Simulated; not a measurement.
## Hf2AlSi under changes of volume

One of the cells (18.241 Å³/atom); the others are scaled copies at fixed shape and fractional positions:

```
CELL_PARAMETERS angstrom
3.82768 0.00000 0.00000
0.00000 1.89009 5.04267
0.00000 -1.89009 5.04267
ATOMIC_POSITIONS crystal
Hf 0.00000 0.14667 0.14667
Hf 0.50000 0.85382 0.85382
Si 0.00000 0.42117 0.42117
Al 0.50000 0.57834 0.57834
```

The cell comes from a database or a generator and needn't be the stable form of this composition.

```yaml
Program: an electronic-structure code
Functional: PBEsol
Potentials_or_basis: all-electron LAPW, scalar-relativistic
Cutoff: 215 eV (chosen from the basis error)
Basis_error_allowed: 0.001 eV/atom
k_mesh: 7 × 8 × 8
Occupations: fermi-dirac, width 0.05 eV
Spin: no spin polarisation
```

```tsv
volume (Å³/atom)	energy over the lowest point (meV/atom)	pressure (GPa)	largest force (eV/Å)
17.147	7.01	4.7	0.133
17.511	0.05	1.5	0.117
17.876	0.00	-1.4	0.101
18.241	6.19	-4.0	0.095
18.606	?	?	?
18.971	34.89	-8.4	0.102
19.335	56.36	-10.3	0.106
```

Task: What does the run at 18.606 Å³/atom give?

Result: Energy over the lowest point 18.00 meV/atom; pressure -6.3 GPa; largest force 0.098 eV/Å.

Worked out: A Birch-Murnaghan fit of order 3 (a polynomial in V^(-2/3)) to the other rows has its minimum at 17.70 Å³/atom with B0 = V·E''(V) = 140 GPa and B' = 3.9 at fixed shape and positions, which overstates the stiffness. It gives 17.99 meV/atom at 18.606 Å³/atom, against the run's 18.00, and -dE/dV = -6.3 GPa, against -6.3.

Energies are extrapolated to zero smearing.

Cost: 7 timed runs behind this (PBEsol single point; inputs of 4 atoms) took 82 s to 1.9 min of wall time each (median 1.7 min), on 2 threads of AMD EPYC 7R43 (Zen 3). Launch command: `dft run input.yaml --threads 2 --pin off --max-ram 8192MiB --backend cpu --events-out ev --progress --plain --runs-dir out`. The hosts were shared, so the times are rough. The program was a development build.
